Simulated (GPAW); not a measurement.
Runs of GPAW 26.7.0 on SiC (Moissanite). Symmetry: P6_3mc, No. 186, hexagonal system. The conventional cell has a = 3.076 Å, b = 3.076 Å, c = 5.048 Å, α = 90.00°, β = 90.00°, γ = 120.00°. Around Si (site symmetry 3m) lie 4 C at 1.87 to 1.94 Å. C (site symmetry 3m) is surrounded by 4 Si at 1.87 to 1.94 Å. 

```csv
task,level,potentials or basis,cell,k mesh,cutoff (eV),smearing,optimizer,fmax,max steps,target pressure,band path,mesh quality,gap on the mesh (eV),pressure (GPa),largest force (eV/Å)
relaxation of cell and atoms,WC,"PAW data sets generated in the run's folder for this functional, pw",relaxed to -1 GPa,7 × 7 × 4,800,fermi-dirac 0.05 eV,FIRE,0.01 eV/Å,100,-1 GPa,-,not flagged,2.48,-0.9,0.01
band structure,GLLB-SC,"the program's PAW data sets (release 1.2.1) made for this functional, pw",as given,7 × 7 × 4,800,fermi-dirac 0.05 eV,-,-,-,-,"GMKGALHA,LM,KH",not flagged,3.88,-,-
band structure,vdW-DF,"GPAW PAW data sets (gpaw-data 1.2.1), pw",as given,7 × 7 × 4,800,fermi-dirac 0.05 eV,-,-,-,-,"GMKGALHA,LM,KH",not flagged,-,-,0.80
relaxation of cell and atoms,PBEsol+D3(BJ),"PAW data sets generated in the run's folder for this functional, pw",relaxed,7 × 7 × 4,800,fermi-dirac 0.05 eV,FIRE,0.02 eV/Å,100,-,-,not flagged,(a),-0.2,0.02
electron localisation function,WC,"PAW data sets generated in the run's folder for this functional, pw",as given,5 × 5 × 3,680,fermi-dirac 0.01 eV,-,-,-,-,-,coarse,2.71,1.5,(b)
```

Alike in all rows: no spin polarisation.

Task: Fill in the values left out.

Result: (a) 2.41; (b) 0.75.

Caveats: some runs use coarse meshes; an odd mesh through Γ misses points on the zone boundary, where band edges often lie (some runs); the real-space grid changes only in steps as the cell moves (some runs); the GLLB-SC gap is the Kohn-Sham gap of the path plus the derivative discontinuity (some runs); a model potential gives levels but no total energy (some runs); the PAW data sets were made with another functional, which shifts forces and pressure a little (some runs); the cutoff is short for stress and forces, so pressures can be off by a GPa or more (some runs).

Runs at the PBE level aren't shown here.

Time and hardware: 5 timed runs behind this (inputs of 4 atoms) needed 14 s to 7.4 min of wall time each (median 2.2 min), on one thread of various Arm Neoverse processors. For example: vdW-DF band structure, 2 min; GLLB-SC band structure, 2.2 min; PBEsol+D3(BJ) cell relaxation, 4.3 min; WC cell relaxation, 7.4 min. The times give a sense of scale, and aren't a controlled comparison. The hosts were shared with other jobs, which can slow a run.
